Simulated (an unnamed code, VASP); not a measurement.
# Cross-check of InAs between VASP and the unnamed code, part 4 of 5

One calculation is typed for both programs; each brings its own data sets. How far apart do they land? Of the first pair: The structure shown is the end of the unnamed-code relaxation below.

VASP 6.6.1 and the unnamed code.

So far. Step 3 (VASP: single point, LDA, cell relaxed in part, pair 1): The run ends at a pressure of 1.24 GPa, with forces up to 0.0020 eV/Å.

## Step 6: VASP: single point, LDA, start cell, pair 2

Level of this step: LDA; plane waves and PAW (As, In_d) (VASP).

The same cell, functional (in two slightly different forms), mesh and smearing now go to VASP, with its own data sets.

INCAR reads:

```
SYSTEM = InAs
PREC = Accurate
ENCUT = 400
EDIFF = 1E-06
NELM = 120
ISMEAR = 0
SIGMA = 0.015
LREAL = .FALSE.
ALGO = Normal
GGA = PW92
NBANDS = 15
LORBIT = 11
LWAVE = .FALSE.
LCHARG = .FALSE.
ISIF = 2
ISYM = 2
LASPH = .TRUE.
GGA_COMPAT = .FALSE.
EFERMI = MIDGAP
KPAR = 2
```

POSCAR reads:

```
InAs
1.0
   -0.0459300000      2.9683350000      3.0458050000
    2.9683350000     -0.0459300000      3.0458050000
    2.9224060000      2.9224060000      0.0000000000
As In
1 1
Direct
    0.7482240327      0.7482240327      0.7517563766
    0.0017760494      0.0017760494      0.9982043599
```

KPOINTS reads:

```
Points of the shifted mesh
1728
Reciprocal
 0.0416666667  0.0416666667  0.0416666667 1
 0.0416666667  0.0416666667  0.1250000000 1
 0.0416666667  0.0416666667  0.2083333333 1
 0.0416666667  0.0416666667  0.2916666667 1
 0.0416666667  0.0416666667  0.3750000000 1
 0.0416666667  0.0416666667  0.4583333333 1
 0.0416666667  0.0416666667  0.5416666667 1
 0.0416666667  0.0416666667  0.6250000000 1
 0.0416666667  0.0416666667  0.7083333333 1
 0.0416666667  0.0416666667  0.7916666667 1
 0.0416666667  0.0416666667  0.8750000000 1
 0.0416666667  0.0416666667  0.9583333333 1
 0.0416666667  0.1250000000  0.0416666667 1
 0.0416666667  0.1250000000  0.1250000000 1
 0.0416666667  0.1250000000  0.2083333333 1
 0.0416666667  0.1250000000  0.2916666667 1
 0.0416666667  0.1250000000  0.3750000000 1
 0.0416666667  0.1250000000  0.4583333333 1
 0.0416666667  0.1250000000  0.5416666667 1
 0.0416666667  0.1250000000  0.6250000000 1
 0.0416666667  0.1250000000  0.7083333333 1
 0.0416666667  0.1250000000  0.7916666667 1
 0.0416666667  0.1250000000  0.8750000000 1
 0.0416666667  0.1250000000  0.9583333333 1
 0.0416666667  0.2083333333  0.0416666667 1
 0.0416666667  0.2083333333  0.1250000000 1
 0.0416666667  0.2083333333  0.2083333333 1
 0.0416666667  0.2083333333  0.2916666667 1
 0.0416666667  0.2083333333  0.3750000000 1
 0.0416666667  0.2083333333  0.4583333333 1
 0.0416666667  0.2083333333  0.5416666667 1
 0.0416666667  0.2083333333  0.6250000000 1
 0.0416666667  0.2083333333  0.7083333333 1
 0.0416666667  0.2083333333  0.7916666667 1
 0.0416666667  0.2083333333  0.8750000000 1
 0.0416666667  0.2083333333  0.9583333333 1
 0.0416666667  0.2916666667  0.0416666667 1
 0.0416666667  0.2916666667  0.1250000000 1
 0.0416666667  0.2916666667  0.2083333333 1
 0.0416666667  0.2916666667  0.2916666667 1
 0.0416666667  0.2916666667  0.3750000000 1
 0.0416666667  0.2916666667  0.4583333333 1
 0.0416666667  0.2916666667  0.5416666667 1
 0.0416666667  0.2916666667  0.6250000000 1
 0.0416666667  0.2916666667  0.7083333333 1
 0.0416666667  0.2916666667  0.7916666667 1
 0.0416666667  0.2916666667  0.8750000000 1
 0.0416666667  0.2916666667  0.9583333333 1
 0.0416666667  0.3750000000  0.0416666667 1
 0.0416666667  0.3750000000  0.1250000000 1
 0.0416666667  0.3750000000  0.2083333333 1
 0.0416666667  0.3750000000  0.2916666667 1
 0.0416666667  0.3750000000  0.3750000000 1
 0.0416666667  0.3750000000  0.4583333333 1
 0.0416666667  0.3750000000  0.5416666667 1
 0.0416666667  0.3750000000  0.6250000000 1
 0.0416666667  0.3750000000  0.7083333333 1
 0.0416666667  0.3750000000  0.7916666667 1
 0.0416666667  0.3750000000  0.8750000000 1
 0.0416666667  0.3750000000  0.9583333333 1
 0.0416666667  0.4583333333  0.0416666667 1
 0.0416666667  0.4583333333  0.1250000000 1
 0.0416666667  0.4583333333  0.2083333333 1
 0.0416666667  0.4583333333  0.2916666667 1
 0.0416666667  0.4583333333  0.3750000000 1
 0.0416666667  0.4583333333  0.4583333333 1
 0.0416666667  0.4583333333  0.5416666667 1
 0.0416666667  0.4583333333  0.6250000000 1
 0.0416666667  0.4583333333  0.7083333333 1
 0.0416666667  0.4583333333  0.7916666667 1
 0.0416666667  0.4583333333  0.8750000000 1
 0.0416666667  0.4583333333  0.9583333333 1
 0.0416666667  0.5416666667  0.0416666667 1
 0.0416666667  0.5416666667  0.1250000000 1
 0.0416666667  0.5416666667  0.2083333333 1
 0.0416666667  0.5416666667  0.2916666667 1
 0.0416666667  0.5416666667  0.3750000000 1
 0.0416666667  0.5416666667  0.4583333333 1
 0.0416666667  0.5416666667  0.5416666667 1
 0.0416666667  0.5416666667  0.6250000000 1
 0.0416666667  0.5416666667  0.7083333333 1
 0.0416666667  0.5416666667  0.7916666667 1
 0.0416666667  0.5416666667  0.8750000000 1
 0.0416666667  0.5416666667  0.9583333333 1
 0.0416666667  0.6250000000  0.0416666667 1
 0.0416666667  0.6250000000  0.1250000000 1
 0.0416666667  0.6250000000  0.2083333333 1
 0.0416666667  0.6250000000  0.2916666667 1
 0.0416666667  0.6250000000  0.3750000000 1
 0.0416666667  0.6250000000  0.4583333333 1
 0.0416666667  0.6250000000  0.5416666667 1
 0.0416666667  0.6250000000  0.6250000000 1
 0.0416666667  0.6250000000  0.7083333333 1
 0.0416666667  0.6250000000  0.7916666667 1
 0.0416666667  0.6250000000  0.8750000000 1
 0.0416666667  0.6250000000  0.9583333333 1
 0.0416666667  0.7083333333  0.0416666667 1
 0.0416666667  0.7083333333  0.1250000000 1
 0.0416666667  0.7083333333  0.2083333333 1
 0.0416666667  0.7083333333  0.2916666667 1
 0.0416666667  0.7083333333  0.3750000000 1
 0.0416666667  0.7083333333  0.4583333333 1
 0.0416666667  0.7083333333  0.5416666667 1
 0.0416666667  0.7083333333  0.6250000000 1
 0.0416666667  0.7083333333  0.7083333333 1
 0.0416666667  0.7083333333  0.7916666667 1
 0.0416666667  0.7083333333  0.8750000000 1
 0.0416666667  0.7083333333  0.9583333333 1
 0.0416666667  0.7916666667  0.0416666667 1
 0.0416666667  0.7916666667  0.1250000000 1
 0.0416666667  0.7916666667  0.2083333333 1
 0.0416666667  0.7916666667  0.2916666667 1
[... 1390 lines left out ...]
 0.8750000000  0.4583333333  0.1250000000 1
 0.8750000000  0.4583333333  0.2083333333 1
 0.8750000000  0.4583333333  0.2916666667 1
 0.8750000000  0.4583333333  0.3750000000 1
 0.8750000000  0.4583333333  0.4583333333 1
 0.8750000000  0.4583333333  0.5416666667 1
 0.8750000000  0.4583333333  0.6250000000 1
 0.8750000000  0.4583333333  0.7083333333 1
 0.8750000000  0.4583333333  0.7916666667 1
 0.8750000000  0.4583333333  0.8750000000 1
 0.8750000000  0.4583333333  0.9583333333 1
 0.8750000000  0.5416666667  0.0416666667 1
 0.8750000000  0.5416666667  0.1250000000 1
 0.8750000000  0.5416666667  0.2083333333 1
 0.8750000000  0.5416666667  0.2916666667 1
 0.8750000000  0.5416666667  0.3750000000 1
 0.8750000000  0.5416666667  0.4583333333 1
 0.8750000000  0.5416666667  0.5416666667 1
 0.8750000000  0.5416666667  0.6250000000 1
 0.8750000000  0.5416666667  0.7083333333 1
 0.8750000000  0.5416666667  0.7916666667 1
 0.8750000000  0.5416666667  0.8750000000 1
 0.8750000000  0.5416666667  0.9583333333 1
 0.8750000000  0.6250000000  0.0416666667 1
 0.8750000000  0.6250000000  0.1250000000 1
 0.8750000000  0.6250000000  0.2083333333 1
 0.8750000000  0.6250000000  0.2916666667 1
 0.8750000000  0.6250000000  0.3750000000 1
 0.8750000000  0.6250000000  0.4583333333 1
 0.8750000000  0.6250000000  0.5416666667 1
 0.8750000000  0.6250000000  0.6250000000 1
 0.8750000000  0.6250000000  0.7083333333 1
 0.8750000000  0.6250000000  0.7916666667 1
 0.8750000000  0.6250000000  0.8750000000 1
 0.8750000000  0.6250000000  0.9583333333 1
 0.8750000000  0.7083333333  0.0416666667 1
 0.8750000000  0.7083333333  0.1250000000 1
 0.8750000000  0.7083333333  0.2083333333 1
 0.8750000000  0.7083333333  0.2916666667 1
 0.8750000000  0.7083333333  0.3750000000 1
 0.8750000000  0.7083333333  0.4583333333 1
 0.8750000000  0.7083333333  0.5416666667 1
 0.8750000000  0.7083333333  0.6250000000 1
 0.8750000000  0.7083333333  0.7083333333 1
 0.8750000000  0.7083333333  0.7916666667 1
 0.8750000000  0.7083333333  0.8750000000 1
 0.8750000000  0.7083333333  0.9583333333 1
 0.8750000000  0.7916666667  0.0416666667 1
 0.8750000000  0.7916666667  0.1250000000 1
 0.8750000000  0.7916666667  0.2083333333 1
 0.8750000000  0.7916666667  0.2916666667 1
 0.8750000000  0.7916666667  0.3750000000 1
 0.8750000000  0.7916666667  0.4583333333 1
 0.8750000000  0.7916666667  0.5416666667 1
 0.8750000000  0.7916666667  0.6250000000 1
 0.8750000000  0.7916666667  0.7083333333 1
 0.8750000000  0.7916666667  0.7916666667 1
 0.8750000000  0.7916666667  0.8750000000 1
 0.8750000000  0.7916666667  0.9583333333 1
 0.8750000000  0.8750000000  0.0416666667 1
 0.8750000000  0.8750000000  0.1250000000 1
 0.8750000000  0.8750000000  0.2083333333 1
 0.8750000000  0.8750000000  0.2916666667 1
 0.8750000000  0.8750000000  0.3750000000 1
 0.8750000000  0.8750000000  0.4583333333 1
 0.8750000000  0.8750000000  0.5416666667 1
 0.8750000000  0.8750000000  0.6250000000 1
 0.8750000000  0.8750000000  0.7083333333 1
 0.8750000000  0.8750000000  0.7916666667 1
 0.8750000000  0.8750000000  0.8750000000 1
 0.8750000000  0.8750000000  0.9583333333 1
 0.8750000000  0.9583333333  0.0416666667 1
 0.8750000000  0.9583333333  0.1250000000 1
 0.8750000000  0.9583333333  0.2083333333 1
 0.8750000000  0.9583333333  0.2916666667 1
 0.8750000000  0.9583333333  0.3750000000 1
 0.8750000000  0.9583333333  0.4583333333 1
 0.8750000000  0.9583333333  0.5416666667 1
 0.8750000000  0.9583333333  0.6250000000 1
 0.8750000000  0.9583333333  0.7083333333 1
 0.8750000000  0.9583333333  0.7916666667 1
 0.8750000000  0.9583333333  0.8750000000 1
 0.8750000000  0.9583333333  0.9583333333 1
 0.9583333333  0.0416666667  0.0416666667 1
 0.9583333333  0.0416666667  0.1250000000 1
 0.9583333333  0.0416666667  0.2083333333 1
 0.9583333333  0.0416666667  0.2916666667 1
 0.9583333333  0.0416666667  0.3750000000 1
 0.9583333333  0.0416666667  0.4583333333 1
 0.9583333333  0.0416666667  0.5416666667 1
 0.9583333333  0.0416666667  0.6250000000 1
 0.9583333333  0.0416666667  0.7083333333 1
 0.9583333333  0.0416666667  0.7916666667 1
 0.9583333333  0.0416666667  0.8750000000 1
 0.9583333333  0.0416666667  0.9583333333 1
 0.9583333333  0.1250000000  0.0416666667 1
 0.9583333333  0.1250000000  0.1250000000 1
 0.9583333333  0.1250000000  0.2083333333 1
 0.9583333333  0.1250000000  0.2916666667 1
 0.9583333333  0.1250000000  0.3750000000 1
 0.9583333333  0.1250000000  0.4583333333 1
 0.9583333333  0.1250000000  0.5416666667 1
 0.9583333333  0.1250000000  0.6250000000 1
 0.9583333333  0.1250000000  0.7083333333 1
 0.9583333333  0.1250000000  0.7916666667 1
 0.9583333333  0.1250000000  0.8750000000 1
 0.9583333333  0.1250000000  0.9583333333 1
 0.9583333333  0.2083333333  0.0416666667 1
 0.9583333333  0.2083333333  0.1250000000 1
 0.9583333333  0.2083333333  0.2083333333 1
 0.9583333333  0.2083333333  0.2916666667 1
 0.9583333333  0.2083333333  0.3750000000 1
 0.9583333333  0.2083333333  0.4583333333 1
 0.9583333333  0.2083333333  0.5416666667 1
 0.9583333333  0.2083333333  0.6250000000 1
 0.9583333333  0.2083333333  0.7083333333 1
 0.9583333333  0.2083333333  0.7916666667 1
 0.9583333333  0.2083333333  0.8750000000 1
 0.9583333333  0.2083333333  0.9583333333 1
 0.9583333333  0.2916666667  0.0416666667 1
 0.9583333333  0.2916666667  0.1250000000 1
 0.9583333333  0.2916666667  0.2083333333 1
 0.9583333333  0.2916666667  0.2916666667 1
 0.9583333333  0.2916666667  0.3750000000 1
 0.9583333333  0.2916666667  0.4583333333 1
 0.9583333333  0.2916666667  0.5416666667 1
 0.9583333333  0.2916666667  0.6250000000 1
 0.9583333333  0.2916666667  0.7083333333 1
 0.9583333333  0.2916666667  0.7916666667 1
 0.9583333333  0.2916666667  0.8750000000 1
 0.9583333333  0.2916666667  0.9583333333 1
 0.9583333333  0.3750000000  0.0416666667 1
 0.9583333333  0.3750000000  0.1250000000 1
 0.9583333333  0.3750000000  0.2083333333 1
 0.9583333333  0.3750000000  0.2916666667 1
 0.9583333333  0.3750000000  0.3750000000 1
 0.9583333333  0.3750000000  0.4583333333 1
 0.9583333333  0.3750000000  0.5416666667 1
 0.9583333333  0.3750000000  0.6250000000 1
 0.9583333333  0.3750000000  0.7083333333 1
 0.9583333333  0.3750000000  0.7916666667 1
 0.9583333333  0.3750000000  0.8750000000 1
 0.9583333333  0.3750000000  0.9583333333 1
 0.9583333333  0.4583333333  0.0416666667 1
 0.9583333333  0.4583333333  0.1250000000 1
 0.9583333333  0.4583333333  0.2083333333 1
 0.9583333333  0.4583333333  0.2916666667 1
 0.9583333333  0.4583333333  0.3750000000 1
 0.9583333333  0.4583333333  0.4583333333 1
 0.9583333333  0.4583333333  0.5416666667 1
 0.9583333333  0.4583333333  0.6250000000 1
 0.9583333333  0.4583333333  0.7083333333 1
 0.9583333333  0.4583333333  0.7916666667 1
 0.9583333333  0.4583333333  0.8750000000 1
 0.9583333333  0.4583333333  0.9583333333 1
 0.9583333333  0.5416666667  0.0416666667 1
 0.9583333333  0.5416666667  0.1250000000 1
 0.9583333333  0.5416666667  0.2083333333 1
 0.9583333333  0.5416666667  0.2916666667 1
 0.9583333333  0.5416666667  0.3750000000 1
 0.9583333333  0.5416666667  0.4583333333 1
 0.9583333333  0.5416666667  0.5416666667 1
 0.9583333333  0.5416666667  0.6250000000 1
 0.9583333333  0.5416666667  0.7083333333 1
 0.9583333333  0.5416666667  0.7916666667 1
 0.9583333333  0.5416666667  0.8750000000 1
 0.9583333333  0.5416666667  0.9583333333 1
 0.9583333333  0.6250000000  0.0416666667 1
 0.9583333333  0.6250000000  0.1250000000 1
 0.9583333333  0.6250000000  0.2083333333 1
 0.9583333333  0.6250000000  0.2916666667 1
 0.9583333333  0.6250000000  0.3750000000 1
 0.9583333333  0.6250000000  0.4583333333 1
 0.9583333333  0.6250000000  0.5416666667 1
 0.9583333333  0.6250000000  0.6250000000 1
 0.9583333333  0.6250000000  0.7083333333 1
 0.9583333333  0.6250000000  0.7916666667 1
 0.9583333333  0.6250000000  0.8750000000 1
 0.9583333333  0.6250000000  0.9583333333 1
 0.9583333333  0.7083333333  0.0416666667 1
 0.9583333333  0.7083333333  0.1250000000 1
 0.9583333333  0.7083333333  0.2083333333 1
 0.9583333333  0.7083333333  0.2916666667 1
 0.9583333333  0.7083333333  0.3750000000 1
 0.9583333333  0.7083333333  0.4583333333 1
 0.9583333333  0.7083333333  0.5416666667 1
 0.9583333333  0.7083333333  0.6250000000 1
 0.9583333333  0.7083333333  0.7083333333 1
 0.9583333333  0.7083333333  0.7916666667 1
 0.9583333333  0.7083333333  0.8750000000 1
 0.9583333333  0.7083333333  0.9583333333 1
 0.9583333333  0.7916666667  0.0416666667 1
 0.9583333333  0.7916666667  0.1250000000 1
 0.9583333333  0.7916666667  0.2083333333 1
 0.9583333333  0.7916666667  0.2916666667 1
 0.9583333333  0.7916666667  0.3750000000 1
 0.9583333333  0.7916666667  0.4583333333 1
 0.9583333333  0.7916666667  0.5416666667 1
 0.9583333333  0.7916666667  0.6250000000 1
 0.9583333333  0.7916666667  0.7083333333 1
 0.9583333333  0.7916666667  0.7916666667 1
 0.9583333333  0.7916666667  0.8750000000 1
 0.9583333333  0.7916666667  0.9583333333 1
 0.9583333333  0.8750000000  0.0416666667 1
 0.9583333333  0.8750000000  0.1250000000 1
 0.9583333333  0.8750000000  0.2083333333 1
 0.9583333333  0.8750000000  0.2916666667 1
 0.9583333333  0.8750000000  0.3750000000 1
 0.9583333333  0.8750000000  0.4583333333 1
 0.9583333333  0.8750000000  0.5416666667 1
 0.9583333333  0.8750000000  0.6250000000 1
 0.9583333333  0.8750000000  0.7083333333 1
 0.9583333333  0.8750000000  0.7916666667 1
 0.9583333333  0.8750000000  0.8750000000 1
 0.9583333333  0.8750000000  0.9583333333 1
 0.9583333333  0.9583333333  0.0416666667 1
 0.9583333333  0.9583333333  0.1250000000 1
 0.9583333333  0.9583333333  0.2083333333 1
 0.9583333333  0.9583333333  0.2916666667 1
 0.9583333333  0.9583333333  0.3750000000 1
 0.9583333333  0.9583333333  0.4583333333 1
 0.9583333333  0.9583333333  0.5416666667 1
 0.9583333333  0.9583333333  0.6250000000 1
 0.9583333333  0.9583333333  0.7083333333 1
 0.9583333333  0.9583333333  0.7916666667 1
 0.9583333333  0.9583333333  0.8750000000 1
 0.9583333333  0.9583333333  0.9583333333 1
```

The projector-augmented-wave data sets are As and In_d (LDA family, release 64).

Run with:

```bash
mpirun -np 2 vasp_std
```

Numbers of over 12 decimals in the logs are rounded to 6 here.

The program printed:

```text
[banner, memory and clock lines left out]
running    2 mpi-ranks, on    1 nodes
[...]
[... a notice as in an earlier step ...]

 LDA part: xc-table for (Slater(with rela. corr.)+PW92), standard interpolation
 POSCAR, INCAR and KPOINTS ok, starting setup
[...]
entering main loop
       N       E                     dE             d eps       ncg     rms          rms(c)
DAV:   1     0.104174404956E+03    0.10417E+03   -0.72471E+03 52396   0.109E+03
DAV:   2    -0.232361347794E+01   -0.10650E+03   -0.10260E+03 56628   0.276E+02
DAV:   3    -0.915935914926E+01   -0.68357E+01   -0.68030E+01 66561   0.747E+01
DAV:   4    -0.932879036658E+01   -0.16943E+00   -0.16939E+00 64598   0.132E+01
[...]
DAV:  11    -0.900890481965E+01   -0.26727E-05   -0.39599E-05 81065   0.123E-01    0.435E-02
DAV:  12    -0.900890236255E+01    0.24571E-05   -0.54689E-06 66872   0.315E-02    0.598E-03
DAV:  13    -0.900890242374E+01   -0.61195E-07   -0.74073E-07 34712   0.559E-03
   1 F= -.90089024E+01 E0= -.90089024E+01  d E =-.169769-106
```

Parts of OUTCAR (step 6):

```text
  Total        0.5520650      0.5520650      0.2209216      0.5056203     -0.0000000     -0.0000000
  in kB       16.4833969     16.4833969      6.5962137     15.0966662     -0.0000011     -0.0000011
  external PRESSURE =      13.1876692 kB  Pullay stress =       0.0000000 kB

 POSITION                                       TOTAL-FORCE (eV/Angst)
 -----------------------------------------------------------------------------------
      4.38355      4.38355      4.55789         0.000000      0.000000     -0.094842
      2.92235      2.92235      0.01082        -0.000000     -0.000000      0.094842
 -----------------------------------------------------------------------------------
    total drift:                                0.000007      0.000007     -0.000172

  FREE ENERGIE OF THE ION-ELECTRON SYSTEM (eV)
  ---------------------------------------------------
  free  energy   TOTEN  =        -9.0089024237 eV

  energy  without entropy=       -9.0089024237  energy(sigma->0) =       -9.00890242

[... 1 part as in an earlier step ...]

[... 2 further parts left out ...]
[key lines of the parts left out:]
E-fermi :   4.8450
```

The run ends at a pressure of 1.32 GPa, with forces up to 0.095 eV/Å.

## Step 7: Differences

What differs besides the data sets and the points named for the pairs above, as far as they apply: the data sets hold 28 valence electrons in the unnamed code (on its PAW soft_1 files) and 18 in VASP; the cutoff is 420 eV in the unnamed code and 400 eV in VASP. Total energies have different zeros and are not compared.

Forces (eV/Å; atoms numbered as in POSCAR):

| atom | unnamed code x, y, z | VASP x, y, z |
| --- | --- | --- |
| As1 | 0.000, 0.000, -0.093 | 0.000, 0.000, -0.095 |
| In2 | 0.000, 0.000, 0.093 | 0.000, 0.000, 0.095 |

The forces differ by 1.3 meV/Å r.m.s., which is 2.4 % of the r.m.s. force of 0.055 eV/Å (both taken over all components).

## Step 8: unnamed code: relaxation, LDA

The two programs are compared at the cell with which this relaxation starts, whose forces are those of its first step. The cell compared in this pair holds 53.91 Å³, against 53.66 Å³ for the pair before.

The structure compared here is the start of the unnamed-code relaxation; VASP solves that cell, so the two are compared at the walk's first step.

input.yaml reads:

```yaml
crystal:
  lattice:
    - [-0.0305603704, 2.9830938233, 3.0292761298]
    - [2.9830938233, -0.0305603704, 3.0292761298]
    - [2.9525334529, 2.9525334529, 0.0]
  atoms:
    - { symbol: As, position: [0.749105846, 0.749105846, 0.750870602] }
    - { symbol: In, position: [0.000894154, 0.000894154, -0.000870602] }
  conventional_axes: [[0, 0, 1], [1, -1, 0], [1, 1, -1]]
kpoints:
  mp_grid: { grid: [12, 12, 12], shift: [0.5, 0.5, 0.5] }
hamiltonian:
  xc: lda
  pseudopotentials: { kind: paw, paw: { folder: soft_1 }, xc_functional: pbe }
scf:
  occupations: { method: gaussian, width: 0.015 }
output:
  forces: true
  stress: true
  eigenvalues: true
relax:
  adjacent_minimum: "off"
  f_tol: 0.001
  max_steps: 60
  cell: { stress_tol: 0.01, fix: [a, angles] }
```

Run with:

```bash
dft run input.yaml --threads 4 --pin off --max-ram 10240MiB --backend cpu --events-out ev --progress --plain --runs-dir out
```

The program printed:

```text
[...]
Crystal: 2 atoms, lattice volume = 53.908 Å³
Basis set: ecut = 420 eV, 1039 PW (Γ)
Bands: 18, of which v1, the nominal top of the filled ones, is band 14 counted from 1 (13 counted from 0)
Symmetry: 2 space group operations
[...]
k-points: 468 of 1728 (time reversal used)
[...]
k-point 467: bands = [... 10 lower, -2.8347, 1.7508, 6.0080, 6.4566, 8.9127, 11.9957, 12.3808, 14.5642]
--- Relaxed structure (4 steps of the walk, 4 accepted, 1 SCFs on fresh bases) ---
[...]
cell:  # Å, volume = 54.2136 Å³
    - [-0.030866, 2.983399, 3.045805]
    - [2.983399, -0.030866, 3.045805]
    - [2.9525334529, 2.9525334529, 0.0]
  atoms:
    - { symbol: As, position: [0.748224, 0.748224, 0.751756] }
    - { symbol: In, position: [0.00177613, 0.00177613, -0.00175648] }
[key lines of the parts left out:]
SCF converged after 6 iterations
Free energy (F): -10231.297360 eV
Fermi energy:    7.788785 eV
P = ⅓ Tr σ = 0.5309 GPa (5.309 kbar)
```

Wall time 59 s (4 threads of Arm Neoverse V1, shared host); peak memory 0.76 GiB.

(Continued in part 5 of 5.)

[Lines on the potential files, build, host, timing and source positions are cut from VASP's logs without a mark.]

[Logs are printed without paths, hosts, clocks, repeated set-up lines and the standing remarks that a program may print on its own settings, such as how far it seeks lower states.]

[Hosts, paths, dates, database ids (printed as entryN), source tags and the programs' standing remarks are cut or masked in the printed files.]

[VASP runs that did not converge can be left out without a line of their own.]
